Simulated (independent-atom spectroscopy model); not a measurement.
Data sheet for Ag₂GeS₃ from an independent-atom model

Density 4.824 g/cm³ (from a cell in the Crystallography Open Database); formula mass 385 g/mol; mass fractions Ag 56.1 %, Ge 18.9 %, S 25.0 %.

**X-ray optical constants.** With n = 1 − δ + iβ, δ and β are computed by summing Henke factors over the formula unit; they are rough near edges. The attenuation length counts photoabsorption alone, and no critical angle is given where β exceeds 0.3 δ.

| hν (eV) | δ | β | attenuation length (μm) | critical angle (°) |
| --- | --- | --- | --- | --- |
| 91.84 | 3.790e-02 | 2.804e-02 | 0.0383 | – |
| 160 | 5.381e-03 | 4.439e-03 | 0.139 | – |
| 647 | 1.520e-03 | 8.813e-04 | 0.173 | – |
| 2293.2 | 1.522e-04 | 2.061e-05 | 2.09 | 1.00 |
| 3960 | 5.399e-05 | 1.182e-05 | 2.11 | 0.595 |
| 4510.8 | 4.342e-05 | 7.465e-06 | 2.93 | 0.534 |
| 5414.7 | 3.080e-05 | 3.865e-06 | 4.71 | 0.450 |
| 11400 | 6.867e-06 | 3.709e-07 | 23.3 | 0.212 |
| 12398.4 | 5.855e-06 | 2.721e-07 | 29.2 | 0.196 |
| 17479.3 | 2.945e-06 | 7.538e-08 | 74.9 | 0.139 |
| 22162.9 | 1.817e-06 | 3.070e-08 | 145 | 0.109 |

The total electron density is 1.31 per Å³.

**Photoelectron survey.** Simulated survey. Each area is atoms × Dirac-Hartree-Slater cross section × dipole angular factor (unpolarised light) × TPP-2M mean free path, with flat transmission and tabulated elemental binding energies, so there are no chemical shifts. The TPP-2M gap parameter is set to 0, which shortens the paths if the solid is an insulator. At this photon energy non-dipole terms are ignored and TPP-2M is extrapolated. Listed are full shells bound by more than 14 eV, with kinetic energy above 150 eV and area above 1 % of the strongest (a doublet is listed only if both partners pass the cuts on binding and kinetic energy, and then whole if its stronger partner passes 1 %); Auger lines and the 2s levels of N, O and F are left out, and shallow levels are bands in real solids.

Conditions: photon energy 2984.3 eV, 54.7° between source and analyser.

Peaks as binding energy (eV) (assignment, relative intensity): 29.2 (Ge 3d5/2, 1.8), 29.8 (Ge 3d3/2, 1.2), 58.3 (Ag 4p3/2, 16.3), 63.7 (Ag 4p1/2, 8.8), 97.0 (Ag 4s, 9.3), 120.8 (Ge 3p3/2, 10.5), 124.9 (Ge 3p1/2, 5.6), 162.5 (S 2p3/2, 8.6), 163.6 (S 2p1/2, 4.4), 180.1 (Ge 3s, 8.1), 230.9 (S 2s, 21.5), 368.3 (Ag 3d5/2, 56.5), 374.0 (Ag 3d3/2, 39.5), 573.0 (Ag 3p3/2, 86.8), 603.8 (Ag 3p1/2, 45.6), 719.0 (Ag 3s, 38.7), 1217.0 (Ge 2p3/2, 62.4), 1248.1 (Ge 2p1/2, 32.6), 1414.6 (Ge 2s, 31.3), 2472.0 (S 1s, 100.0).

**X-ray fluorescence.** Calculated with the Sherman equation for a thick sample under monochromatic light: primary fluorescence only, ideal detector. Only a fixed set of main lines is modelled (Kα, Kβ; from Sc Lℓ, Lη, Lα, Lβ1-4,6,15, Lγ1-3; from Gd Mα and Mβ, which are rough), and Siegbahn partners within 80 eV are merged at their weighted mean. Lines under 1 keV or 0.3 % are left out.

Conditions: 22.163 keV photons, incidence 60°, take-off 40° from the surface.

| energy (keV) | assignment | relative intensity | depth (μm) |
| --- | --- | --- | --- |
| 2.307 | S Kα1,2 | 0.33 | 1.4 |
| 2.984 | Ag Lα1,2 | 0.84 | 1.6 |
| 3.151 | Ag Lβ1 | 0.35 | 1.8 |
| 9.876 | Ge Kα1,2 | 100.0 | 13 |
| 10.980 | Ge Kβ1,3 | 18.4 | 17 |
| 11.101 | Ge Kβ2 | 0.41 | 17 |

The depth is the 1/e sampling depth of each line in this geometry.

**Electron mean free paths.** Computed with TPP-2M (inelastic) and free-atom Dirac partial waves (elastic, transport); the effective attenuation length for overlayers is L = λ(1 − 0.738 ω) with albedo ω = λ/(λ + λ_tr). The TPP-2M gap parameter is set to 0, which shortens the paths if the solid is an insulator. Both formulas are extrapolated above 2 keV.

TPP-2M valence count per formula unit: 44; free-electron plasmon energy 21.4 eV.

```csv
energy (eV),inelastic λ (nm),elastic (nm),transport (nm),albedo,attenuation length (nm)
100,0.504,0.377,0.891,0.361,0.370
200,0.675,0.545,1.45,0.317,0.517
300,0.854,0.666,1.97,0.303,0.663
700,1.53,1.04,4.57,0.250,1.24
1830,3.19,1.80,15.4,0.171,2.79
1960,3.37,1.87,16.9,0.166,2.96
3000,4.75,2.43,30.8,0.134,4.28
10000,13.0,5.48,192,0.063,12.4
```
